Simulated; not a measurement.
Theory: DFT PBE, scalar-relativistic, plane waves, PAW, and for the lanthanide a 4f-in-core norm-conserving potential. All cells share a 660 eV cutoff and Γ-centred k meshes spaced about 0.3 Å⁻¹ or finer (0.25 for metals, 2π included). No spin polarisation.

These are static total energies at zero pressure.

Compare these two cells of PrS₂, each relaxed at this level.

A.

```
CELL_PARAMETERS angstrom
1.94514 -10.58591 0.00000
1.94514 10.58591 0.00000
0.00000 0.00000 3.89925
ATOMIC_POSITIONS crystal
Pr 0.85730 0.14270 0.75000
Pr 0.14270 0.85730 0.25000
S 0.59953 0.40047 0.75000
S 0.40047 0.59953 0.25000
S 0.24998 0.75002 0.75000
S 0.75002 0.24998 0.25000
```

B.

```
CELL_PARAMETERS angstrom
2.76577 -3.56853 0.00000
2.76577 3.56853 0.00000
0.00000 0.00000 3.79715
ATOMIC_POSITIONS crystal
Pr 0.50000 0.50000 0.00000
S 0.00000 0.50000 0.50000
S 0.50000 0.00000 0.50000
```

**Question.** Which would you expect to be lower, and how large is the difference?

**Answer.** A is lower, by 80 meV/atom. A has space group Cmcm (No. 63), 26.8 Å³/atom and no gap on its mesh; B has space group Cmmm (No. 65), 25.0 Å³/atom and no gap. Counting S atoms around Pr (those within 1.25 times the shortest such distance or 1.15 times the sum of covalent radii, 1.27 where that leaves under three), A and B both have Pr 8. Both come from trial cells of a structure search, whose lowest cell (P2_1/c, 22.7 Å³/atom) lies 193 meV/atom below the lower of the two. A cell as deposited in COD, relaxed alike to Fd-3m, lies 1.49 eV/atom above the search's leader. So wide a margin suggests that the entry isn't the plain compound as computed (groups on one site, species on swapped sites, missing light atoms, a phase of high pressure), or an error of the functional.

Weakly bound directions are ill-defined at this level, which has no dispersion term (Cmcm), and this can change margins and order among such cells. In Cmmm an odd number of valence electrons (the lanthanide is held trivalent, its 4f shell in the core) allows no gap without spin; another valence of the lanthanide, a larger cell or a magnetic state could open one. Cells relaxed within their symmetry can be saddle points. Some candidate types were left out of the draw beforehand, so a known form may be missing.

The lanthanide is trivalent by construction, without f bands, f moments or other valences.

Run times: 5 of the runs behind this (PBE cell relaxation; inputs of 3 to 12 atoms) took 53 s to 4.9 min of wall time each (median 73 s), on 1 to 4 threads of Intel Xeon Platinum 8375C (Ice Lake). Launch command of the longest: `dft run input.yaml --threads 4 --pin off --max-ram 11264MiB --backend cpu --events-out ev --progress --plain --runs-dir out`. The hosts were shared with other jobs. The program was a development build.
